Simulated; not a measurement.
# CaFeAsF (P4/nmm): from the first guess to the electronic structure, part 2 of 2

What volume does CaFeAsF (P4/nmm) take, and is it a metal or an insulator at this level? The pressure is brought towards zero step by step, and the electronic structure follows.

DFT PBE, scalar-relativistic, plane waves, PAW.

### 4 A single point with the electronic structure

input.yaml

```yaml
crystal:
  lattice:
    - [3.8829529475, 0.0, 0.0]
    - [0.0, 3.8829529475, 0.0]
    - [0.0, 0.0, 8.3745632094]
  atoms:
    - { symbol: Ca, position: [0.5, 0.0, 0.1584833633] }
    - { symbol: Ca, position: [0.0, 0.5, 0.8415166367] }
    - { symbol: Fe, position: [0.0, 0.0, 0.5], spin: 0.32 }
    - { symbol: Fe, position: [0.5, 0.5, 0.5], spin: 0.32 }
    - { symbol: As, position: [0.5, 0.0, 0.6530968611] }
    - { symbol: As, position: [0.0, 0.5, 0.3469031389] }
    - { symbol: F, position: [0.0, 0.0, 0.0] }
    - { symbol: F, position: [0.5, 0.5, 0.0] }
basis:
  ecutwfc: 420
  ecutrho_ratio: 4
kpoints:
  mp_grid: { grid: [8, 8, 4] }
  band_path:
    path:
      - [[0.0, 0.0, 0.0], [0.0, 0.5, 0.0], [0.5, 0.5, 0.0], [0.0, 0.0, 0.0], [0.0, 0.0, 0.5], [0.0, 0.5, 0.5], [0.5, 0.5, 0.5], [0.0, 0.0, 0.5]]
      - [[0.0, 0.5, 0.0], [0.0, 0.5, 0.5]]
      - [[0.5, 0.5, 0.0], [0.5, 0.5, 0.5]]
    npoints: 14
hamiltonian:
  xc: pbe
scf:
  occupations: { method: gaussian, width: 0.05 }
  lower_state_search: "off"
  n_extra_bands: 34
output:
  forces: true
  stress: true
  eigenvalues: true
  populations: true
  dos: { projected: true, de: 0.02, nscf_kmesh: { grid: [12, 12, 6] } }
  bader: true
magnetization:
  spin_polarized: true
checkpoint:
  read: start.run
  write: ck
  compress: false
  write_wavefunctions: false
  write_every: 100000
```

It reads its starting density from start.run, saved by an earlier run on this cell.

Launch:

```bash
$ dft run input.yaml --threads 2 --pin off --max-ram 5120MiB --backend cpu --events-out ev --progress --plain --runs-dir out
```

What it wrote:

```text
Warning: checkpoint.read: spin seed differs: saved 5a2ced4d8a3d…, current c36c926f9693…; the loaded state replaces the seed-built initial guess (but the starting_ns of a DFT+U solve that opens without the state's occupation matrices), so the run may converge into the producing seed's basin, or, where the symmetry group that follows from this deck's starting moments and starting_ns does not hold the saved magnetisation, lose that magnetisation at its first build. Where atoms have moved since the state was saved, this difference can also decide whether moments are moved with them. A self-consistent run of this deck without the state starts from its starting moments and, under a DFT+U term, its starting_ns
Warning: RAYON_NUM_THREADS=2 ignored (pool sized by the plan → 2); use --threads N
scf.n_extra_bands = 34 over 48 filled bands (N_el = 96.0): the run solves 82 bands
Engine: dft, x86_64-unknown-linux-gnu
Pseudopotentials: kind: paw
Pseudopotential: Ca, paw, valence charge 10, recommended cutoff 420 eV (normal), Ca.paw
Pseudopotential: Fe, paw, valence charge 16, recommended cutoff 420 eV (normal), Fe.paw
Pseudopotential: As, paw, valence charge 15, recommended cutoff 420 eV (normal), As.paw
Pseudopotential: F, paw, valence charge 7, recommended cutoff 420 eV (normal), F.paw
Functional definition: PBE
  parameter kappa = 0.804
  parameter beta = 0.06672455060314922
  exchange = pbe_x(kappa = kappa, mu = beta*pi^2/3)
  correlation = pbe_c(beta = beta)
Crystal: 8 atoms, lattice volume = 126.266 Å³
Basis set: ecut = 420 eV, 2491 PW (Γ), exchange–correlation on 54×54×120 points (8 copies of the dense FFT grid, shifted against one another)
Bands: 82, of which v1, the nominal top of the filled ones, is band 48 counted from 1 (47 counted from 0)
Symmetry: 16 space group operations
Space group: P4/nmm (ITA 129), of the structure as read, at distance tolerance 5.0e-5 Å
Magnetic group: BNS 129.411 (UNI 1071), of the structure as read, at distance tolerance 5.0e-5 Å
k-points: 45 of 256
Non-local potential: Ca, projectors of the file, l = 0: 3, l = 1: 2, l = 2: 2
Non-local potential: Fe, projectors of the file, l = 0: 3, l = 1: 2, l = 2: 3, l = 3: 1
Non-local potential: As, projectors of the file, l = 0: 2, l = 1: 2, l = 2: 3, l = 3: 1
Non-local potential: F, projectors of the file, l = 0: 2, l = 1: 2, l = 2: 1
PAW form: soft (Blöchl's): semilocal exchange-correlation on the pseudo side does not see the compensation charge
PAW one-centre angular grid: Ca, 110 points (default); XC on 64 Gauss nodes
PAW one-centre angular grid: Fe, 590 points (default); XC on 64 Gauss nodes
PAW one-centre angular grid: As, 590 points (default); XC on 64 Gauss nodes
PAW one-centre angular grid: F, 110 points (default); XC on 64 Gauss nodes
Initial density: read from a saved state, or passed on in memory by an earlier SCF of this step, an earlier step, the calling program or the single point that the run made first
Starting moments: Σ|m| = 0.64 μB on 2 of 8 sites; this step starts from the density that it was given
Initial wavefunctions: pseudopotential atomic-orbital guess
Functional: x = pbe(κ = 0.804, μ = 0.2195149727645171), c = pbe(β = 0.06672455060314922)
iter 1 solved again at ethr=8.90e-6 eV; its pass at ethr=3.10e-3 eV (dr2=8.55e-3 eV) is discarded
SCF iter   1: F=—  HF=-23932.590988 eV  |F-HF|=—  |Δ(HF+E_count)|=         —  Δρ=2.84e-6 (↑2.83e-6 ↓2.84e-6)  dr2=1.27e-8  dr2_m=3.73e-11  M=0.522 μB ∫|m|=0.696 μB  β_m=0.30  ethr=8.90e-6  ⟨swp⟩=5.9  Hψ=49271  notcnv=0  defer=7
eigensolver tolerance schedule: the retry pair's looser diagonalisation over-reported the residual by 673715.99 of it (diagonalisation noise at an unbounded share of the residual, at the tolerance the schedule requests for it); recorded, not acted on — ethr = c·dr2/N_el stays at c = 1.0e-1
preconditioner: auto → Kerker (q_TF=auto, 2.606 Å⁻¹)  [metal: Δε(μ)=0.029 eV  Ē_g=16.314 eV  σ=0.050 eV  W_gap=0.31  n_scr=38 (ndim 8)  ℏωp=23.8 eV  f_vac=0.013  D(μ)=2.37/eV (n_scr^D=16)]
spin=Collinear: Kerker preconditioning applied to the charge; magnetization (m = ρ↑ − ρ↓) channel mixes plain (no charge-response kernel on spin).
SCF iter   2: F=—  HF=-23932.591000 eV  |F-HF|=—  |Δ(HF+E_count)|=   1.15e-5  Δρ=1.39e-6 (↑1.32e-6 ↓1.39e-6)  dr2=4.65e-9  dr2_m=6.73e-12  M=0.522 μB ∫|m|=0.696 μB  β_m=0.25  ethr=1.32e-11  ⟨swp⟩=9.3  Hψ=40567  notcnv=0
SCF iter   3: F=-23932.591000 eV  HF=-23932.591000 eV  |F-HF|=1.12e-9  |Δ(HF+E_count)|=   1.02e-9  Δρ=6.91e-7 (↑6.84e-7 ↓6.91e-7)  dr2=8.14e-10  dr2_m=1.71e-12  M=0.522 μB ∫|m|=0.696 μB  ethr=4.84e-12  ⟨swp⟩=2.0  Hψ=17972  notcnv=0
SCF 1 converged in 3 iterations: F = -23932.591000 eV  dr2 = 8.14e-10
NSCF: frozen V_eff on 129 k-points
NSCF: frozen V_eff on 112 k-points
SCF converged after 3 iterations
Magnetization: 0.5222 μB (48.2611 up, 47.7389 down)
Absolute magnetization: 0.6952 μB (∫|ρ↑−ρ↓|, with the PAW one-centre terms)
Spin contamination: 0.0099 ħ² per cell (⟨S²⟩ above its minimum at these occupations)
Per-site moments (μB) at R_I (Å): [(-0.0008754367594640529, 0.9701091095438247), (-0.0008754367594638326, 0.9701091095438249), (0.2886482674105489, 0.9597307745432297), (0.288648267410549, 0.9597307745432297), (-0.018107950054516604, 0.9597307745432297), (-0.018107950054516233, 0.9597307745432297), (-0.0010647908398660143, 0.9701091095438247), (-0.0010647908398659243, 0.9701091095438247)]
Free energy (F): -23932.591000 eV
Harris-Foulkes:  -23932.591000 eV  (|F-HF|=1.12e-9)
Internal energy: -23932.588033 eV  (E = F + TS)
E sigma→0 (E₀):  -23932.589516 eV
Entropy (-TS):   -0.002967 eV (-0.371 meV/atom)
Fermi energy:    11.506902 eV
--- Per-component energies (eV) ---
  E_band       = -1283.879434
  E_kinetic    = 1891.595651
  E_local      = -13456.548567  (includes V_loc(G=0)·N_el)
  E_nonlocal   = -631.416877
  E_hartree    = 6163.598436
  E_xc         = -833.691510
  E_vxc        = -1016.439622  (∫ρ·V_xc dr)
  E_paw        = -8522.359868  (= ΣΔE_a)
  E_vpaw       = -398.274598  (= ΣTr[D̂ρ^β])
  E_aug_tail   = 0.005659  (compensation charges beyond the density's cutoff)
  E_ewald      = -8543.770956
  E_smearing   = -0.002967  (= −TS)
  E_closure    = 0.000000  (closes the sum)
  Σ components = -23932.591000   (vs F -23932.591000, Δ=0.00e0)
--- Forces (eV/Å), atoms counted from 1 ---
  atom   1  Ca     0.00000000     0.00000000     0.00000622
  atom   2  Ca     0.00000000     0.00000000    -0.00000622
  atom   3  Fe     0.00000000     0.00000000     0.00000000
  atom   4  Fe     0.00000000     0.00000000     0.00000000
  atom   5  As     0.00000000     0.00000000     0.00048339
  atom   6  As     0.00000000     0.00000000    -0.00048339
  atom   7  F      0.00000000     0.00000000    -0.00000000
  atom   8  F      0.00000000     0.00000000     0.00000000
  max |Σ_I F_I| component: 6.94e-18 eV/Å
--- Stress (GPa, compression-positive) ---
        0.002873       0.000000       0.000000
        0.000000       0.002873       0.000000
        0.000000       0.000000      -0.002385
  P = ⅓ Tr σ = 0.0011 GPa (0.011 kbar)
--- Band table (eV; the first three rows and the last of 90) ---
  k-point 0 ↑: bands = ["-75.1272", "-75.1094", "-41.3440", "-41.3440", "-41.2547", "-41.2547", "-41.0781", "-41.0576", "-29.6816", "-29.6569", "-23.8068", "-23.8037", "-23.7919", "-23.7904", "-23.7880", "-23.7880", "-23.7876", "-23.7876", "-23.7683", "-23.7681", "-13.7685", "-13.0023", "-10.7130", "-10.7130", "-10.6540", "-10.6540", "-10.6378", "-10.2977", "-0.8635", "0.4199", "4.4830", "4.4830", "4.5663", "5.0665", "5.9863", "5.9863", "6.8533", "7.4556", "8.0961", "8.0961", "8.9871", "8.9871", "9.1236", "10.7078", "11.1484", "11.3339", "11.5136", "11.5136", "12.1543", "12.3853", "14.1306", "14.1306", "14.2938", "14.3722", "14.7227", "15.3285", "15.4711", "15.8584", "15.9379", "16.7742", "16.7742", "16.8032", "16.8032", "17.0512", "17.8131", "17.9962", "19.1157", "19.3789", "19.3789", "21.0189", "22.0130", "22.0130", "22.3141", "23.0565", "24.7293", "24.8700", "25.0217", "25.0217", "25.0734", "25.0734", "25.7635", "26.3627"]
  k-point 1 ↑: bands = ["-75.1272", "-75.1094", "-41.3440", "-41.3440", "-41.2547", "-41.2547", "-41.0781", "-41.0576", "-29.6816", "-29.6569", "-23.8068", "-23.8037", "-23.7919", "-23.7904", "-23.7880", "-23.7880", "-23.7876", "-23.7876", "-23.7683", "-23.7681", "-13.7685", "-13.0024", "-10.7130", "-10.7130", "-10.6540", "-10.6540", "-10.6388", "-10.2967", "-0.8745", "0.4457", "4.4826", "4.4826", "4.4872", "5.0651", "5.9873", "5.9873", "6.9848", "7.4158", "8.0900", "8.0900", "8.9935", "8.9935", "9.1236", "10.7360", "11.1912", "11.3336", "11.5155", "11.5155", "12.1543", "12.2506", "14.0311", "14.1200", "14.1200", "14.6591", "14.9541", "15.2830", "15.4614", "15.8045", "15.9493", "16.7181", "16.7181", "16.7863", "16.8992", "16.8992", "17.6831", "18.0951", "19.0322", "19.2802", "19.2802", "21.4941", "21.8088", "22.1044", "22.1044", "24.1734", "24.7190", "24.8638", "24.9928", "24.9928", "25.2144", "25.2144", "25.3345", "25.8204"]
  k-point 2 ↑: bands = ["-75.1272", "-75.1094", "-41.3440", "-41.3440", "-41.2547", "-41.2547", "-41.0781", "-41.0576", "-29.6816", "-29.6570", "-23.8068", "-23.8037", "-23.7919", "-23.7904", "-23.7880", "-23.7880", "-23.7876", "-23.7876", "-23.7683", "-23.7681", "-13.7685", "-13.0024", "-10.7130", "-10.7130", "-10.6540", "-10.6540", "-10.6398", "-10.2956", "-0.8853", "0.4715", "4.4124", "4.4827", "4.4827", "5.0639", "5.9880", "5.9880", "7.1570", "7.3305", "8.0841", "8.0841", "8.9998", "8.9998", "9.1237", "10.7653", "11.2414", "11.3333", "11.5175", "11.5175", "12.1268", "12.1543", "13.8592", "14.1094", "14.1094", "15.0049", "15.0928", "15.1978", "15.4522", "15.7226", "15.9603", "16.5969", "16.6988", "16.6988", "16.9602", "16.9602", "17.4916", "18.2193", "18.9244", "19.1849", "19.1849", "21.2052", "22.1885", "22.1885", "23.2611", "23.4008", "24.7079", "24.8585", "25.0629", "25.0629", "25.2641", "25.2641", "25.4411", "25.8877"]
  k-point 44 ↓: bands = ["-74.7886", "-74.7886", "-41.0266", "-41.0266", "-40.9149", "-40.9149", "-40.7616", "-40.7616", "-29.6539", "-29.6539", "-23.8061", "-23.8061", "-23.7962", "-23.7962", "-23.7961", "-23.7961", "-23.7928", "-23.7928", "-23.7723", "-23.7723", "-13.6125", "-13.6125", "-10.7434", "-10.7434", "-10.6833", "-10.6833", "-10.2784", "-10.2784", "0.7376", "0.7376", "4.1609", "4.1609", "5.2235", "5.2235", "6.0994", "6.0994", "6.2062", "6.2062", "8.2832", "8.2832", "9.0909", "9.0909", "9.8591", "9.8591", "10.0125", "10.0125", "11.0719", "11.0719", "11.4847", "11.4847", "12.5981", "12.5981", "15.5688", "15.5688", "15.9268", "15.9268", "16.0035", "16.0035", "16.3276", "16.3276", "16.8786", "16.8786", "17.3942", "17.3942", "18.9366", "18.9366", "18.9764", "18.9764", "20.5153", "20.5153", "24.5106", "24.5106", "24.5192", "24.5192", "25.4290", "25.4290", "25.4542", "25.4542", "26.7778", "26.7778", "27.1020", "27.1020"]
--- Löwdin populations: 8 sites ---
  site symbol       q [e]    m [muB]
     0     Ca      8.3406    -0.0028
     1     Ca      8.3406    -0.0028
     2     Fe     15.7420     0.3038
     3     Fe     15.7420     0.3038
     4     As     15.6559    -0.0342
     5     As     15.6559    -0.0342
     6      F      7.7577    -0.0008
     7      F      7.7577    -0.0008
  spilling = 0.010497 (of n_electrons = 96.000000)
--- Bader charges: 8 sites ---
  site symbol  charge [e]  shift [e]    m [muB]
     0     Ca      1.5445     0.0003    -0.0024
     1     Ca      1.5444     0.0003    -0.0024
     2     Fe      0.1355     0.0027     0.3020
     3     Fe      0.1355     0.0027     0.3020
     4     As     -0.8353     0.0027    -0.0364
     5     As     -0.8353     0.0027    -0.0364
     6      F     -0.8447     0.0003    -0.0022
     7      F     -0.8447     0.0003    -0.0022
  estimated error of the sums over rays = 4.8e-4 e
```

It took 52 s on 2 threads of AMD EPYC 9R45 (Zen 5), shared host; peak memory 1.6 GiB.

Result: volume 15.783 Å³/atom, pressure 0.00 GPa, no gap, moments in the atoms' spheres Fe 0.29 μB.

From the band file, the three levels under and over the Fermi level at the path's corners (eV, zero at the Fermi level):

```
point             filled           empty
  Γ ↑  -0.80 -0.36 -0.17  0.01 0.01 0.65
  X ↑  -1.10 -0.69 -0.69  1.09 1.09 1.61
  M ↑  -0.74 -0.38 -0.38  0.93 0.93 3.63
  Z ↑  -0.74 -0.27 -0.17  0.01 0.01 0.62
  R ↑  -1.09 -0.73 -0.73  1.23 1.23 1.64
  A ↑  -0.74 -0.38 -0.38  0.93 0.93 3.99
  Γ ↓  -2.25 -0.67 -0.25  0.22 0.30 0.30
  X ↓  -0.80 -0.48 -0.48  1.23 1.23 1.74
  M ↓  -0.43 -0.02 -0.02  1.09 1.09 3.68
  Z ↓  -2.24 -0.61 -0.17  0.22 0.30 0.30
  R ↓  -0.80 -0.52 -0.52  1.37 1.37 1.77
  A ↓  -0.43 -0.02 -0.02  1.09 1.09 4.06
```

Bands that cross the Fermi level on the path (counted from 0), with the number of crossings: 46 ↑: 4, 47 ↑: 4, 48 ↑: 4, 49 ↑: 4, 45 ↓: 4, 46 ↓: 4, 47 ↓: 4, 48 ↓: 4, 49 ↓: 4.

States per cell in windows of 1 eV (zero at the Fermi level), total and by projection:

| from | to | up | down | Fe 3d | As 4p | F 2p |
| --- | --- | --- | --- | --- | --- | --- |
| -7 | -6 | 3.81 | 3.81 | 0.02 | 0.18 | 7.06 |
| -6 | -5 | 1.76 | 1.73 | 0.09 | 0.27 | 2.96 |
| -5 | -4 | 1.69 | 1.66 | 0.60 | 1.93 | 0.15 |
| -4 | -3 | 2.64 | 2.54 | 1.85 | 2.93 | 0.10 |
| -3 | -2 | 1.67 | 1.71 | 1.44 | 1.76 | 0.03 |
| -2 | -1 | 1.89 | 1.64 | 3.11 | 0.13 | 0.01 |
| -1 | 0 | 4.05 | 3.89 | 6.98 | 0.50 | 0.02 |
| 0 | 1 | 1.30 | 1.33 | 1.76 | 0.52 | 0.01 |
| 1 | 2 | 2.24 | 2.64 | 2.60 | 1.37 | 0.02 |
| 2 | 3 | 0.30 | 0.40 | 0.23 | 0.27 | 0.00 |
| 3 | 4 | 2.78 | 2.66 | 0.33 | 0.16 | 0.04 |
| 4 | 5 | 5.17 | 5.19 | 0.25 | 0.27 | 0.06 |
| 5 | 6 | 3.19 | 3.26 | 0.14 | 0.32 | 0.07 |

The projection uses the shells of the potentials' files: it has no valence p orbitals on Ca, Fe, nor d on Ca, so such weight is missing from the shares.

Spin moments on the atoms, as numbers (put along z; the direction is arbitrary without spin–orbit coupling):

| atom | x (μB) | y (μB) | z (μB) |
| --- | --- | --- | --- |
| Fe3 | 0.00 | 0.00 | 0.29 |
| Fe4 | 0.00 | 0.00 | 0.29 |
| As5 | 0.00 | 0.00 | -0.02 |
| As6 | 0.00 | 0.00 | -0.02 |

### 5 Results

This closing draws on all 2 parts. Changes of volume or cell count from the first structure of part 1.

| quantity | value |
| --- | --- |
| space group | P4/nmm (No. 129) |
| conventional cell | a = 3.883 Å, b = 3.883 Å, c = 8.375 Å, α = 90.00°, β = 90.00°, γ = 90.00° |
| volume | 15.783 Å³/atom |
| pressure | 0.00 GPa |
| gap | none (metal) |
| states at the Fermi level | about 4.9 (mean within 0.5 eV; 3.3 at the level itself) per eV per cell |
| spin moments in spheres | Fe 0.29 μB |
| Bader charges | Ca +1.54; Fe +0.14; As -0.84; F -0.84 e |

What this shows: From the first run shown, the volume went from 16.13 to 15.78 Å³/atom (-2.2 %) in one relaxation, where the pressure is zero within 0.01 GPa. Only this one magnetic order is considered here. There is no gap at this level of theory; the largest share of the states at the Fermi level is Fe 3d (89 % of the projected weight). Ca gives up the most charge, +1.54 e by Bader's partition. A measured lattice constant a of CaFeAsF is 3.8774 Å (296 K; “Growth and Characterization of Millimeter-sized Single Crystals of CaFeAsF”, 2015, arxiv:1505.06014); the calculated 3.883 Å misses it by +0.1 %. 2 values of this kind are on record (3.8774 to 3.8859 Å); this one was drawn at random, those with a stated uncertainty first. The calculation is for 0 K without zero-point motion. A measured lattice constant c of CaFeAsF is 8.5855 Å (296 K; “Growth and Characterization of Millimeter-sized Single Crystals of CaFeAsF”, 2015, arxiv:1505.06014); the calculated 8.375 Å misses it by -2.5 %. 2 values of this kind are on record (8.5855 to 8.595 Å); this one was drawn at random, those with a stated uncertainty first.
